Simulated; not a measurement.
**Two states of FeCO3**

```
Fe C O
1.0
     2.28196    1.31749    4.76007
    -2.28196    1.31749    4.76007
     0.00000   -2.63498    4.76007
Fe C O
2 2 6
Direct
  0.00000 0.00000 0.00000
  0.50000 0.50000 0.50000
  0.25000 0.25000 0.25000
  0.75000 0.75000 0.75000
  0.52640 0.97360 0.25000
  0.25000 0.52640 0.97360
  0.97360 0.25000 0.52640
  0.47360 0.02640 0.75000
  0.75000 0.47360 0.02640
  0.02640 0.75000 0.47360
```

The numbers come from plane-wave PAW DFT: PBE, with U_eff = 5.13 eV on Fe d (all-electron-ortho-atomic projectors), 420 eV, 5×5×5 Γ-centred k points, cold occupations (width 0.2331 eV). Nothing was relaxed.

State A: Fe1 up, Fe2 down (collinear spin). State B: Fe1 up, Fe2 up (collinear spin).

**Question.** Compare the two self-consistent states.

**Answer.** State A is lower by 2.8 meV an atom at zero smearing.

```json
{"state": "A", "free energy (meV/atom)": "0.0", "largest moment in a small sphere (μB)": "3.40", "net moment (μB/cell)": "0.00", "gap on mesh (eV)": "3.63", "pressure (GPa)": "32.3", "largest force (eV/Å)": "1.17"}
{"state": "B", "free energy (meV/atom)": "2.8", "largest moment in a small sphere (μB)": "3.42", "net moment (μB/cell)": "8.00", "gap on mesh (eV)": "3.35", "pressure (GPa)": "32.5", "largest force (eV/Å)": "1.15"}
```

Origin: a database entry at a rescaled volume. Caveats: atoms or cell far from equilibrium; wide smearing; gaps of Fe, Co and Ni magnets come out low on these datasets; the state breaks the symmetry of the cell; an odd or shifted mesh can miss the band edges, so this level's true gap may be smaller.

Cost: of two timed runs behind this (inputs of 10 atoms), the shorter took 55 s of wall time and the longer 60 s, on 2 threads (processor not recorded). The program was a development build.
